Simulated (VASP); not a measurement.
Write the native input for VASP 6.6.1 that does the following.

```
Task                   : relaxation of cell and atoms
Functional             : r2SCAN
Potentials or basis    : VASP PAW PBE potentials, release 64 (Cs_sv, Mg)
Cutoff                 : 600 eV
k mesh                 : 5 × 5 × 3
Occupations            : fermi-dirac, width 0.05 eV
Spin                   : no spin polarisation
Further INCAR settings : ALGO = Normal; EDIFF = 1e-07; IBRION = 2; EDIFFG = -0.02; NSW = 60; ISIF = 3
```

The structure of CsMg3 lies in POSCAR:

```
CsMg3
1.0
    3.7526040000      0.0000000000      0.0000000000
    0.0000000000      4.9007570000      0.0000000000
    0.0000000000      0.0000000000      8.4345170000
Cs Mg
1 3
Direct
    0.5000000000      0.0000000000      0.1375930000
    0.5000000000      0.5000000000      0.7490380000
    0.0000000000      0.5000000000      0.4491800000
    0.0000000000      0.0000000000      0.6641890000
```

The cell comes from a database or a generator and needn't be the stable form of this composition.

The input as run:

INCAR

```
SYSTEM = CsMg3
PREC = Accurate
ENCUT = 600
EDIFF = 1E-7
ISMEAR = -1
SIGMA = 0.05
LREAL = .False.
LASPH = .True.
NELM = 60
ALGO = Normal
ISIF = 3
LWAVE = .False.
LCHARG = .False.
METAGGA = R2SCAN
LMIXTAU = .True.
IBRION = 2
NSW = 60
EDIFFG = -0.02
```

KPOINTS

```
Automatic mesh
0
Gamma
  5 5 3
  0 0 0
```

Potentials or basis: VASP PAW PBE potentials, release 64 (Cs_sv, Mg).

The run is started by

```bash
$ cat potpaw_PBE.64/Cs_sv/POTCAR potpaw_PBE.64/Mg/POTCAR > POTCAR
$ mpirun -np 1 vasp_std > vasp.out
```

It gave:

- Relaxed volume: 37.86 Å³/atom
- Relaxed cell: a = 3.572 Å, b = 4.999 Å, c = 8.480 Å, α = 90.00°, β = 90.00°, γ = 90.00°
- Space group after relaxing (to 0.05 Å): Pmm2 (No. 25)
- Energy gained by relaxing: 13.3 meV/atom
- Ionic steps: 7
- Pressure after relaxing: 0.0 GPa
- Largest force after relaxing: 0.020 eV/Å
- Band gap on the k mesh: none (metal or under the smearing width)

Caveat: the PAW data sets were made with another functional, which shifts forces and pressure a little.

It took 7.2 min on 1 thread of Intel(R) Xeon(R) 6975P-C (Granite Rapids), on a shared host, peak memory 0.35 GiB.
